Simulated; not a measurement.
# InSe under changes of volume

One of the cells (28.559 Å³/atom); the others are scaled copies at fixed shape and fractional positions:

```
In Se
1.0
     5.82639   -2.05465    0.00000
     5.82639    2.05465    0.00000
    -1.72323    0.00000    4.77135
In Se
2 2
Direct
  0.88820 0.88820 0.04684
  0.11180 0.11180 0.95316
  0.66093 0.66093 0.66896
  0.33907 0.33907 0.33104
```

The cell comes from a database or a generator and needn't be the stable form of this composition.

* Program: an electronic-structure code
* Functional: r2SCAN
* Potentials or basis: all-electron LAPW, scalar-relativistic
* Cutoff: 240 eV (chosen from the basis error)
* Basis error allowed: 0.002 eV/atom
* k mesh: 7 × 7 × 6
* Occupations: fermi-dirac, width 0.05 eV
* Spin: no spin polarisation

```tsv
volume (Å³/atom)	energy over the lowest point (meV/atom)	pressure (GPa)	gap on the mesh (eV)	largest force (eV/Å)
26.846	18.16	3.7	1.63	0.531
27.417	7.47	2.3	1.59	0.339
27.988	1.58	1.0	1.55	0.164
28.559	0.00	-0.1	1.51	0.025
29.131	2.24	-1.1	1.47	0.153
29.702	?	?	?	?
30.273	16.60	-2.8	1.39	0.418
```

What does the run at 29.702 Å³/atom give?

Energy over the lowest point 7.90 meV/atom; pressure -2.0 GPa; gap on the mesh 1.43 eV; largest force 0.291 eV/Å.

Worked out: A Birch-Murnaghan fit of order 3 (a polynomial in V^(-2/3)) to the other rows has its minimum at 28.50 Å³/atom with B0 = V·E''(V) = 54 GPa and B' = 4.7 at fixed shape and positions, which overstates the stiffness. It gives 7.90 meV/atom at 29.702 Å³/atom, against the run's 7.90, and -dE/dV = -2.0 GPa, against -2.0. A straight line through the other rows of the gap, of slope -2 eV per unit of ln V, gives 1.43 eV, against the run's 1.43.

Energies are extrapolated to zero smearing.

Caveats: spin-orbit coupling is left out, which moves the levels of the heavy elements; an odd mesh through Γ misses points on the zone boundary, where band edges often lie.

Run times: 7 timed runs behind this (r2SCAN single point; inputs of 4 atoms) needed 67 to 72 s of wall time each (median 69 s), on 2 threads of Arm Neoverse V1. Launch command: `dft run input.yaml --threads 2 --pin off --max-ram 6144MiB --backend cpu --events-out ev --progress --plain --runs-dir out`. The hosts were shared, so the times are rough. The program was a development build.
